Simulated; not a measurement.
# HfCo: properties at the relaxed cell

One table from this session's results is given with a row withheld; the runs are named, their logs left out.

Method: DFT PBEsol, scalar-relativistic, plane waves, PAW.

2 further runs of the same task are left out: 2 set aside as unsound or not needed.

**Starting point**

The structure is cubic, space group Pm-3m (No. 221). Conventional cell: a = 3.110 Å, b = 3.110 Å, c = 3.110 Å, α = 90.00°, β = 90.00°, γ = 90.00°. Hf (site symmetry m-3m) has 8 Co at 2.69 Å as nearest neighbours. Around Co (site symmetry m-3m) lie 8 Hf at 2.69 Å.

As a file:

```cif
data_structure
_symmetry_space_group_name_H-M 'Pm-3m'
_symmetry_Int_Tables_number 221
_cell_length_a 3.1100
_cell_length_b 3.1100
_cell_length_c 3.1100
_cell_angle_alpha 90.000
_cell_angle_beta 90.000
_cell_angle_gamma 90.000
_cell_volume 30.08
loop_
_atom_site_label
_atom_site_type_symbol
_atom_site_symmetry_multiplicity
_atom_site_Wyckoff_symbol
_atom_site_fract_x
_atom_site_fract_y
_atom_site_fract_z
_atom_site_occupancy
Hf1 Hf 1 b 0.50000 0.50000 0.50000 1
Co1 Co 1 a 0.00000 0.00000 0.00000 1
```

It is the result of an earlier relaxation at this level (volume 15.04 Å³/atom; gap on the mesh: none (metal)).

The first run:

The input, input.yaml:

```yaml
crystal:
  lattice:
    - [3.1100226611, 0.0, 0.0]
    - [0.0, 3.1100226611, 0.0]
    - [0.0, 0.0, 3.1100226611]
  atoms:
    - { symbol: Hf, position: [0.5, 0.5, 0.5] }
    - { symbol: Co, position: [0.0, 0.0, 0.0] }
basis:
  ecutwfc: 420
kpoints:
  mp_grid: { grid: [14, 14, 14] }
  band_path:
    path:
      - [[0.0, 0.0, 0.0], [0.0, 0.5, 0.0], [0.5, 0.5, 0.0], [0.0, 0.0, 0.0], [0.5, 0.5, 0.5], [0.0, 0.5, 0.0]]
      - [[0.5, 0.5, 0.5], [0.5, 0.5, 0.0]]
    npoints: 14
hamiltonian:
  xc: pbesol
scf:
  occupations: { method: gaussian, width: 0.1 }
  n_extra_bands: 6
output:
  forces: true
  stress: true
  eigenvalues: true
  populations: true
  dos: { projected: true, de: 0.02, nscf_kmesh: { grid: [21, 21, 21] } }
  bader: true
  write_density: true
  write_potential: true
  elf: true
  volumetric_format: npy
```

The run is started by

```sh
dft run input.yaml --threads 1 --pin off --max-ram 2560MiB --backend cpu --events-out ev --progress --plain --runs-dir out
```

Among the steps run: Electronic structure at the relaxed geometry; Back to the database's cell; Point at V/V0 = 0.97; Volume × 1.03; The cell scaled to 0.94 of its volume; The cell scaled to 1.06 of its volume; Point at V/V0 = 0.91; The cell scaled to 1.10 of its volume; Volume × 0.88.

One table of the session follows, with a row left open; its other results are not shown here.

It belongs to the step «Equation of state». 

| volume (Å³/atom) | energy above the lowest point (meV/atom) | pressure (GPa) |
| --- | --- | --- |
| 13.236 | 149.4 | 29.40 |
| 13.687 | 79.7 | 20.34 |
| 14.138 | 33.6 | 12.53 |
| 14.589 | 8.0 | 5.80 |
| 15.040 | 0.0 | 0.00 |
| 15.492 | ? | ? |
| 15.943 | 27.5 | -9.31 |
| 16.544 | 71.9 | -14.13 |

Estimate the missing values for volume (Å³/atom) = 15.492.

Worked estimate for «energy above the lowest point (meV/atom)». A straight line through the neighbours (15.040, 0.0) and (15.943, 27.5) gives 0.0 + (27.5 − 0.0) × (15.492 − 15.040) / (15.943 − 15.040) = 13.8; a parabola fitted to 4 rows on both sides gives 7.4.

**Answer.** energy above the lowest point (meV/atom): 7.2; pressure (GPa): -5.00. In «energy above the lowest point (meV/atom)» the line misses by +6.6 and the parabola by +0.2.

Caveats from the session: Spin polarisation is off in the runs that give these values; a magnetic solution could lie lower.

Cost: 9 of the runs behind this (PBEsol single point; inputs of 2 atoms) took 8.5 to 43 s of wall time each (median 11 s), on one thread of Arm Neoverse N1. The hosts were shared with other jobs. The program was a development build.
